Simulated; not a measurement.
# Si (Fd-3m): further runs

One crystal, Si, is run at these levels: CAM-B3LYP; tasks: single point, equation of state.

All numbers are computed with an electronic-structure code; they aren't measurements. Logs are shortened: lines on timing, memory, paths and dates and some standing lists are left out, and cuts for length are marked.

## (1) The crystal as given

Symmetry: Fd-3m, No. 227, cubic system. Conventional cell: a = 5.444 Å, b = 5.444 Å, c = 5.444 Å, α = 90.00°, β = 90.00°, γ = 90.00°. Around Si (site symmetry -43m) lie 4 Si at 2.36 Å.

## (2) Single point, CAM-B3LYP, 18.95 Å³/atom (volume scaled by 0.94)

Contents of input.yaml:

```yaml
crystal:
  lattice:
    - [0.0, 2.6662876123, 2.6662876123]
    - [2.6662876123, 0.0, 2.6662876123]
    - [2.6662876123, 2.6662876123, 0.0]
  atoms:
    - { symbol: Si, position: [0.5, 0.5, 0.5] }
    - { symbol: Si, position: [0.75, 0.75, 0.75] }
hamiltonian:
  xc: cam_b3lyp
  pseudopotentials: { kind: paw }
kpoints:
  mp_grid: { grid: [4, 4, 4] }
scf:
  occupations: { method: fermi_dirac, width: 0.05 }
output:
  forces: true
  stress: true
  eigenvalues: true
```

Potentials or basis: built-in PAW.

Run with:

```console
dft run input.yaml --threads 2 --pin off --max-ram 5632MiB --backend cpu --events-out ev --progress --plain --runs-dir out
```

Output:

```text
Warning: output.stress: scf.convergence.dr2_threshold = 1e-7 eV (the SCF's general default) is looser than the 2e-10 eV advised for a printed stress (1e-10 eV for each atom of the cell: 2). What an SCF threshold leaves in a stress goes as its square root, and in the free energy as the threshold itself, and one threshold admits the most on a small cell: of the crystals measured, under no hybrid functional and no lock of the moments, on runs that ended without the residual-converged pass, on stresses that held no estimate of that error, the worst erred by over 100 MPa in a component at 1e-7 eV an atom and by under 5 at 1e-10. Set scf.convergence.dr2_threshold to 2e-10 eV or tighter. The threshold is an SCF's pass mark: one that does not reach it within its budget of iterations ends unconverged, or closes short of it on a stop that the run arms, and scf.convergence.dr2_threshold's page says what that costs each kind of run
Warning: output.stress: scf.exx.energy_threshold = 1e-6 eV is looser than the 2e-8 eV advised for a stress under a hybrid functional (1e-8 eV for each atom of the cell: 2). Every SCF of the exchange loop can meet its threshold on dr2 while the loop round them stops early: no threshold on dr2 bounds what that leaves in the stress. Set scf.exx.energy_threshold to 2e-8 eV or tighter. The threshold is the loop's pass mark: a loop that does not reach it within its budget of cycles ends unconverged, and scf.exx.energy_threshold's page has the law
Warning: RAYON_NUM_THREADS=2 ignored (pool sized by the plan → 2); use --threads N
Engine: dft, x86_64-unknown-linux-gnu
Pseudopotentials: kind: paw
Pseudopotential: Si, paw, valence charge 4, recommended cutoff 420 eV (normal), Si.paw
Functional definition: CAM-B3LYP
  parameter alpha = 0.19
  parameter beta = 0.46
  parameter omega = 0.33/bohr
  parameter ac = 0.81
  exchange = (1 - alpha - beta)*b88_x + beta*b88_x_sr(omega) + alpha*exact_x + beta*exact_x_lr(omega)
  correlation = (1 - ac)*vwn5_c + ac*lyp_c
Crystal: 2 atoms, lattice volume = 37.910 Å³
Basis set: ecut = 420 eV, 725 PW (Γ), exchange–correlation on 54×54×54 points (8 copies of the dense FFT grid, shifted against one another)
Bands: 8, of which v1, the nominal top of the filled ones, is band 4 counted from 1 (3 counted from 0)
Symmetry: 48 space group operations
Space group: Fd-3m (ITA 227), of the structure as read, at distance tolerance 3.4e-5 Å
k-points: 8 of 64
Non-local potential: Si, projectors of the file, l = 0: 2, l = 1: 2, l = 2: 2
PAW form: soft (Blöchl's): semilocal exchange-correlation on the pseudo side does not see the compensation charge
PAW frozen core: Si, regenerated for the run's functional, and the local potential with it (the file was generated under x = pbe(κ = 0.804, μ = 0.2195149727645171), c = pbe(β = 0.06672455060314922))
PAW one-centre angular grid: Si, 110 points (default); XC on 64 Gauss nodes
Initial density: superposition of atomic densities (neutral atoms: chi_scale 0, normalization atom), corrected by the library's trained network
Initial wavefunctions: pseudopotential atomic-orbital guess
Functional: x = b88, c = 0.19 vwn5 + 0.81 lyp, warm-up for x = b88 + 0.19 (exact − b88) at short range (ω = 0.6236096211265042 Å⁻¹) + 0.65 (exact − b88) at long range (ω = 0.6236096211265042 Å⁻¹), c = 0.19 vwn5 + 0.81 lyp
SCF iter   1: F=—  HF=-1283.807751 eV  |F-HF|=—  |Δ(HF+E_count)|=         —  Δρ=9.65e-3  dr2=5.62e-2  ethr=1.77e-3  ⟨swp⟩=5.9  Hψ=305  notcnv=0
preconditioner: auto → none  [insulator: Δε(μ)=0.972 eV  Ē_g=9.796 eV  σ=0.050 eV  W_gap=1.00  n_scr=8 (ndim 8)  ℏωp=17.1 eV  f_vac=0.000  D(μ)=0.00/eV (n_scr^D=0)]
SCF iter   2: F=—  HF=-1283.786754 eV  |F-HF|=—  |Δ(HF+E_count)|=   2.10e-2  Δρ=3.35e-3  dr2=6.45e-3  ethr=7.02e-4  ⟨swp⟩=2.4  Hψ=133  notcnv=0
iter 3 solved again at ethr=2.98e-7 eV; its pass at ethr=8.06e-5 eV (dr2=2.39e-5 eV) is discarded
SCF iter   3: F=-1283.784644 eV  HF=-1283.784638 eV  |F-HF|=5.98e-6  |Δ(HF+E_count)|=   2.12e-3  Δρ=2.98e-4  dr2=2.46e-5  ethr=2.98e-7  ⟨swp⟩=3.2  Hψ=289  notcnv=0
SCF 1 stopped early in 3 iterations: F = -1283.784644 eV  dr2 = 2.46e-5
Initial density: handed on by an earlier stage of this run
Initial wavefunctions: those handed on with the density
[... 13 lines left out ...]
Frozen-core exchange: fock
SCF iter   1: F=—  HF=-1279.000111 eV  |F-HF|=—  |Δ(HF+E_count)|=         —  Δρ=2.57e-5  dr2=1.47e-7  ethr=1.27e-6  ⟨swp⟩=4.4  Hψ=186  notcnv=0
preconditioner: auto → none  [insulator: Δε(μ)=4.014 eV  Ē_g=14.472 eV  σ=0.050 eV  W_gap=1.00  n_scr=8 (ndim 8)  ℏωp=17.1 eV  f_vac=0.000  D(μ)=0.00/eV (n_scr^D=0)]
SCF iter   2: F=—  HF=-1279.000112 eV  |F-HF|=—  |Δ(HF+E_count)|=   4.28e-7  Δρ=1.28e-5  dr2=1.84e-8  ethr=1.07e-9  ⟨swp⟩=3.9  Hψ=145  notcnv=0
SCF iter   3: F=-1279.000112 eV  HF=-1279.000112 eV  |F-HF|=3.24e-9  |Δ(HF+E_count)|=   9.45e-9  Δρ=6.44e-6  dr2=7.32e-9  ethr=1.86e-10  ⟨swp⟩=3.1  Hψ=135  notcnv=0  defer=2
SCF 3 converged in 3 iterations: F = -1279.000112 eV  dr2 = 7.32e-9
  Residual-converged pass: ⟨swp⟩=2.9  Hψ=113  notcnv=0  max |occ|·‖R‖ = 2.4e-6 eV (tolerance 2.4e-6 eV)  dr2=7.36e-9  dr2_onsite=1.36e-9  max |Δocc| = 0.0e0
hybrid outer 2: dexx = +5.340e-7 eV, tail = 3.04e-8 eV, Δε = 1.68e-3 eV (about 8.46e-5 eV left of the loop's levels)
hybrid SCF converged: 2 outer / 8 inner (+3 warm-up), last move |dexx| = 5.34e-7 eV, tail = 3.04e-8 eV
Stability not checked: this state was not tested for a lower state beside it, because the functional holds exact exchange (a hybrid, or Hartree-Fock), whose exchange loop this test does not read (fock_operator; see scf.lower_state_search)
Free energy (F): -1279.000112 eV
Frozen-core exchange: fock
Harris-Foulkes:  -1279.000112 eV  (|F-HF|=3.24e-9)
Internal energy: -1279.000112 eV  (E = F + TS)
E sigma→0 (E₀):  -1279.000112 eV
Fermi energy:    7.332672 eV
--- Per-component energies (eV) ---
  E_band       = -6.309002
  E_kinetic    = 84.658689
  E_local      = -54.273956  (includes V_loc(G=0)·N_el)
  E_nonlocal   = 53.363470
  E_hartree    = 15.502336
  E_xc         = -70.085425
  E_vxc        = -60.747141  (∫ρ·V_xc dr)
  E_exx        = -26.092686  (= α·E_x^exact, valence–valence)
  E_paw        = -1049.295733  (= ΣΔE_a)
  E_vpaw       = -8.129536  (= ΣTr[D̂ρ^β])
  E_aug_tail   = 0.000010  (compensation charges beyond the density's cutoff)
  E_ewald      = -232.737029
  E_core_change = -0.039790  (= ΣΔE_core)
  E_smearing   = -0.000000  (= −TS)
  E_closure    = 0.000000  (closes the sum)
  Σ components = -1279.000112   (vs F -1279.000112, Δ=0.00e0)
--- Forces (eV/Å), atoms counted from 1 ---
  atom   1  Si    -0.00000000     0.00000000    -0.00000000
  atom   2  Si    -0.00000000     0.00000000    -0.00000000
  max |Σ_I F_I| component: 1.85e-16 eV/Å
--- Stress (GPa, compression-positive) ---
        7.594468       0.000000      -0.000000
       -0.000000       7.594468       0.000000
       -0.000000      -0.000000       7.594468
  P = ⅓ Tr σ = 7.5945 GPa (75.945 kbar)
--- Band table (eV; the first three rows and the last of 8) ---
  k-point 0: bands = ["-9.2993", "5.3428", "5.3428", "5.3428", "11.5507", "11.5507", "11.5507", "13.2168"]
  k-point 1: bands = ["-8.3316", "0.6508", "4.4656", "4.4656", "11.1542", "12.6423", "12.6423", "16.7143"]
  k-point 2: bands = ["-6.4202", "-3.2897", "3.8745", "3.8745", "10.6252", "12.4102", "12.4102", "17.2280"]
  k-point 7: bands = ["-3.9842", "-3.9842", "0.6802", "0.6802", "13.3303", "13.3303", "14.5765", "14.5765"]
```

Wall time 5.2 s (2 threads of Intel Xeon at 2.80GHz (Skylake/Cascade Lake), shared host); peak memory 0.49 GiB.

What came out:

| Quantity | Value |
| --- | --- |
| Free energy | -1279.0001 eV |
| Pressure | 7.6 GPa |
| Band gap on the k mesh | 4.01 eV, indirect (least direct gap 6.21 eV) |

Caveat: the k mesh is coarse (spacing up to 0.51 Å⁻¹), so the values aren't converged, least of all with exact exchange; the PAW data sets come from PBE, with cores solved anew for the run's functional, which leaves a small shift of forces and pressure; the thresholds are loose for stress.

## (3) Single point, CAM-B3LYP, 19.36 Å³/atom (volume scaled by 0.96)

Edit input.yaml of step 2 so:

```diff
@@ -2,5 +2,5 @@
   lattice:
-    - [0.0, 2.6662876123, 2.6662876123]
-    - [2.6662876123, 0.0, 2.6662876123]
-    - [2.6662876123, 2.6662876123, 0.0]
+    - [0.0, 2.6850649043, 2.6850649043]
+    - [2.6850649043, 0.0, 2.6850649043]
+    - [2.6850649043, 2.6850649043, 0.0]
   atoms:
```

Potentials or basis: built-in PAW.

Run with:

```console
dft run input.yaml --threads 2 --pin off --max-ram 5632MiB --backend cpu --events-out ev --progress --plain --runs-dir out
```

Wall time 5.6 s (2 threads of Intel Xeon at 2.80GHz (Skylake/Cascade Lake), shared host); peak memory 0.47 GiB.

It converged, with:

| Item | Value |
| --- | --- |
| Free energy | -1279.0316 eV |
| Pressure | 5.0 GPa |
| Band gap on the k mesh | 4.05 eV, indirect (least direct gap 6.19 eV) |

Caveat: the k mesh is coarse (spacing up to 0.51 Å⁻¹), so the values aren't converged, least of all with exact exchange; the PAW data sets come from PBE, with cores solved anew for the run's functional, which leaves a small shift of forces and pressure; the thresholds are loose for stress.

## (4) Single point, CAM-B3LYP, 19.76 Å³/atom (volume scaled by 0.98)

Edit input.yaml of step 3 so:

```diff
@@ -2,5 +2,5 @@
   lattice:
-    - [0.0, 2.6850649043, 2.6850649043]
-    - [2.6850649043, 0.0, 2.6850649043]
-    - [2.6850649043, 2.6850649043, 0.0]
+    - [0.0, 2.7035831784, 2.7035831784]
+    - [2.7035831784, 0.0, 2.7035831784]
+    - [2.7035831784, 2.7035831784, 0.0]
   atoms:
@@ -19 +19,5 @@
   eigenvalues: true
+  write_density: true
+  write_potential: true
+  elf: true
+  volumetric_format: npy
```

Run with:

```console
dft run input.yaml --threads 2 --pin off --max-ram 5632MiB --backend cpu --events-out ev --progress --plain --runs-dir out
```

It took 5.6 s on 2 threads of Intel Xeon at 2.80GHz (Skylake/Cascade Lake), shared host; peak memory 0.51 GiB.

It converged, with:

| Quantity | Value |
| --- | --- |
| Free energy | -1279.0504 eV |
| Pressure | 2.6 GPa |
| Band gap on the k mesh | 4.08 eV, indirect (least direct gap 6.18 eV) |

Caveat: the k mesh is coarse (spacing up to 0.50 Å⁻¹), so the values aren't converged, least of all with exact exchange; the PAW data sets come from PBE, with cores solved anew for the run's functional, which leaves a small shift of forces and pressure; the thresholds are loose for stress.

## (5) Single point, CAM-B3LYP, 20.16 Å³/atom

Contents of input.yaml:

```yaml
crystal:
  lattice:
    - [0.0, 2.7218511865, 2.7218511865]
    - [2.7218511865, 0.0, 2.7218511865]
    - [2.7218511865, 2.7218511865, 0.0]
  atoms:
    - { symbol: Si, position: [0.5, 0.5, 0.5] }
    - { symbol: Si, position: [0.75, 0.75, 0.75] }
hamiltonian:
  xc: cam_b3lyp
  pseudopotentials: { kind: paw }
kpoints:
  mp_grid: { grid: [4, 4, 4] }
scf:
  occupations: { method: fermi_dirac, width: 0.05 }
output:
  forces: true
  stress: true
  eigenvalues: true
```

Run with:

```console
dft run input.yaml --threads 2 --pin off --max-ram 5632MiB --backend cpu --events-out ev --progress --plain --runs-dir out
```

It took 5.7 s on 2 threads of Intel Xeon at 2.80GHz (Skylake/Cascade Lake), shared host; peak memory 0.51 GiB.

It converged, with:

```
Free energy            : -1279.0579 eV
Pressure               : 0.4 GPa
Band gap on the k mesh : 4.11 eV, indirect (least direct gap 6.17 eV)
```

Caveat: the k mesh is coarse (spacing up to 0.50 Å⁻¹), so the values aren't converged, least of all with exact exchange; the PAW data sets come from PBE, with cores solved anew for the run's functional, which leaves a small shift of forces and pressure; the thresholds are loose for stress.

## (6) Single point, CAM-B3LYP, 20.57 Å³/atom (volume scaled by 1.02)

Edit input.yaml of step 5 so:

```diff
@@ -2,5 +2,5 @@
   lattice:
-    - [0.0, 2.7218511865, 2.7218511865]
-    - [2.7218511865, 0.0, 2.7218511865]
-    - [2.7218511865, 2.7218511865, 0.0]
+    - [0.0, 2.7398772164, 2.7398772164]
+    - [2.7398772164, 0.0, 2.7398772164]
+    - [2.7398772164, 2.7398772164, 0.0]
   atoms:
```

Potentials or basis: built-in PAW.

Run with:

```console
dft run input.yaml --threads 2 --pin off --max-ram 5632MiB --backend cpu --events-out ev --progress --plain --runs-dir out
```

Run time: 5.7 s. Hardware: 2 threads of Intel Xeon at 2.80GHz (Skylake/Cascade Lake), shared host; peak memory 0.52 GiB.

The run converged. Its results:

```
Free energy            : -1279.0550 eV
Pressure               : -1.5 GPa
Band gap on the k mesh : 4.14 eV, indirect (least direct gap 6.15 eV)
```

Caveat: the k mesh is coarse (spacing up to 0.50 Å⁻¹), so the values aren't converged, least of all with exact exchange; the PAW data sets come from PBE, with cores solved anew for the run's functional, which leaves a small shift of forces and pressure; the thresholds are loose for stress.

## (7) Single point, CAM-B3LYP, 20.97 Å³/atom (volume scaled by 1.04)

Edit input.yaml of step 6 so:

```diff
@@ -2,5 +2,5 @@
   lattice:
-    - [0.0, 2.7398772164, 2.7398772164]
-    - [2.7398772164, 0.0, 2.7398772164]
-    - [2.7398772164, 2.7398772164, 0.0]
+    - [0.0, 2.7576691254, 2.7576691254]
+    - [2.7576691254, 0.0, 2.7576691254]
+    - [2.7576691254, 2.7576691254, 0.0]
   atoms:
```

Run with:

```console
dft run input.yaml --threads 2 --pin off --max-ram 5632MiB --backend cpu --events-out ev --progress --plain --runs-dir out
```

It took 6 s on 2 threads of Intel Xeon at 2.80GHz (Skylake/Cascade Lake), shared host; peak memory 0.52 GiB.

It converged, with:

```
Free energy            : -1279.0427 eV
Pressure               : -3.3 GPa
Band gap on the k mesh : 4.17 eV, indirect (least direct gap 6.13 eV)
```

Caveat: the k mesh is coarse (spacing up to 0.49 Å⁻¹), so the values aren't converged, least of all with exact exchange; the PAW data sets come from PBE, with cores solved anew for the run's functional, which leaves a small shift of forces and pressure; the thresholds are loose for stress.

## (8) Single point, CAM-B3LYP, 21.37 Å³/atom (volume scaled by 1.06)

Edit input.yaml of step 7 so:

```diff
@@ -2,5 +2,5 @@
   lattice:
-    - [0.0, 2.7576691254, 2.7576691254]
-    - [2.7576691254, 0.0, 2.7576691254]
-    - [2.7576691254, 2.7576691254, 0.0]
+    - [0.0, 2.7752343705, 2.7752343705]
+    - [2.7752343705, 0.0, 2.7752343705]
+    - [2.7752343705, 2.7752343705, 0.0]
   atoms:
```

Run with:

```console
dft run input.yaml --threads 2 --pin off --max-ram 5632MiB --backend cpu --events-out ev --progress --plain --runs-dir out
```

Run time: 6.4 s. Hardware: 2 threads of Intel Xeon at 2.80GHz (Skylake/Cascade Lake), shared host; peak memory 0.54 GiB.

It converged, with:

| Item | Value |
| --- | --- |
| Free energy | -1279.0221 eV |
| Pressure | -4.9 GPa |
| Band gap on the k mesh | 4.19 eV, indirect (least direct gap 6.07 eV) |

Caveat: the k mesh is coarse (spacing up to 0.49 Å⁻¹), so the values aren't converged, least of all with exact exchange; the PAW data sets come from PBE, with cores solved anew for the run's functional, which leaves a small shift of forces and pressure; the thresholds are loose for stress.

## (9) Equation of state, CAM-B3LYP

Potentials or basis: built-in PAW.

This step only gathers the single runs of the series.

What came out:

| Property | Result |
| --- | --- |
| Equilibrium volume | 20.25 Å³/atom |
| Bulk modulus | 101 GPa |
| Pressure derivative of the bulk modulus | 4.1 |

Energy against volume, from the lowest point:
| volume (Å³/atom) | energy (meV/atom) |
| --- | --- |
| 18.955 | 28.88 |
| 19.358 | 13.14 |
| 19.761 | 3.72 |
| 20.165 | 0.00 |
| 20.568 | 1.45 |
| 20.971 | 7.59 |
| 21.375 | 17.91 |

Caveat: the k mesh is coarse (spacing up to 0.50 Å⁻¹), so the values aren't converged, least of all with exact exchange; the potentials were made for another functional, which shifts forces and pressure.
